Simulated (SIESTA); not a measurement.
**LaS under changes of volume**

One of the cells (25.578 Å³/atom); the others are scaled copies at fixed shape and fractional positions:

```
La S
1.0
     0.00000    2.94638    2.94638
     2.94638    0.00000    2.94638
     2.94638    2.94638    0.00000
La S
1 1
Cartesian
  0.0000 0.0000 0.0000
  2.9464 2.9464 2.9464
```

| Quantity | Value |
| --- | --- |
| Program | SIESTA 5.4.2 |
| Functional | PBE |
| Potentials or basis | PseudoDojo 0.4 standard (PBE files) |
| Basis | DZP (energy shift 0.002 Ry; radii capped at 9.5 bohr) |
| Grid cutoff | 800 Ry |
| Energy shift | 0.002 Ry |
| k mesh | 8 × 8 × 8 |
| Occupations | fermi-dirac, width 0.05 eV |
| Spin | no spin polarisation |

| volume (Å³/atom) | energy over the lowest point (meV/atom) | pressure (GPa) |
| --- | --- | --- |
| 23.572 | 92.40 | 11.5 |
| 24.074 | 60.37 | 9.1 |
| 24.575 | ? | ? |
| 25.578 | 6.86 | 2.8 |
| 26.080 | 0.97 | 1.1 |
| 26.581 | 0.00 | -0.4 |

Problem. What does the run at 24.575 Å³/atom give?

Solution. Energy over the lowest point 35.80 meV/atom; pressure 6.7 GPa.

Worked out: A Birch-Murnaghan fit of order 3 (a polynomial in V^(-2/3)) to the other rows has its minimum at 26.43 Å³/atom with B0 = V·E''(V) = 78 GPa and B' = 4.4. It gives 35.96 meV/atom at 24.575 Å³/atom, against the run's 35.80, and -dE/dV = 6.7 GPa, against 6.7.

Energies are extrapolated to zero smearing.

Caveats: semicore shells carry a single zeta, which can move pressures by several GPa and volumes by a few percent; the basis of atomic orbitals isn't converged, which shifts pressures, moduli and gaps.

Cost: 6 timed runs behind this (PBE single point; inputs of 2 atoms) took 44 to 49 s of wall time each (median 46 s), on one thread of Arm Neoverse V2. Launch command of the longest: `siesta < LaS.fdf > LaS.out 2>&1`. The hosts were shared, so the times are rough.
